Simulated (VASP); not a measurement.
**Ca3PbO: single point with PBE**

The system is Ca3PbO.

```
Pb Ca O
1.0
     4.84700    0.00000    0.00000
     0.00000    4.84700    0.00000
     0.00000    0.00000    4.84700
Pb Ca O
1 3 1
Direct
  0.00000 0.00000 0.00000
  0.50000 0.50000 0.00000
  0.50000 0.00000 0.50000
  0.00000 0.50000 0.50000
  0.50000 0.50000 0.50000
```

| Property | Result |
| --- | --- |
| Program | VASP 6.6.1 |
| Task | single point |
| Functional | PBE |
| Potentials or basis | VASP PAW PBE potentials, release 64 (Pb_d, Ca_sv, O) |
| Cutoff | 520 eV |
| k mesh | 6 × 6 × 6 |
| Occupations | gaussian, width 0.012 eV |
| Spin | no spin polarisation |

| Property | Result |
| --- | --- |
| Pressure | 1.0 GPa |
| Band gap on the k mesh | none (metal or under the smearing width) |

Levels at points of the mesh, in eV from the Fermi level:
| k point | band 22 | band 23 | band 24 | band 25 | band 26 | band 27 | band 28 | band 29 |
| --- | --- | --- | --- | --- | --- | --- | --- | --- |
| (0.00, 0.00, 0.00) | -4.24 | -0.10 | -0.10 | 0.00 | 0.00 | 0.00 | 0.66 | 0.66 |
| (0.50, 0.00, 0.00) | -4.33 | -3.39 | -0.97 | -0.97 | 0.98 | 1.04 | 2.04 | 2.08 |
| (0.50, 0.50, 0.00) | -4.46 | -2.41 | -2.41 | -1.08 | 1.42 | 1.91 | 1.91 | 1.99 |
| (0.50, 0.50, 0.50) | -5.38 | -1.75 | -1.75 | -1.75 | 0.92 | 0.92 | 0.92 | 2.44 |

It took 78 s on 1 thread of AMD EPYC 9R45 (Zen 5), on a shared host, peak memory 0.21 GiB.

The run has no spin-orbit coupling, so splittings on Pb are missing.
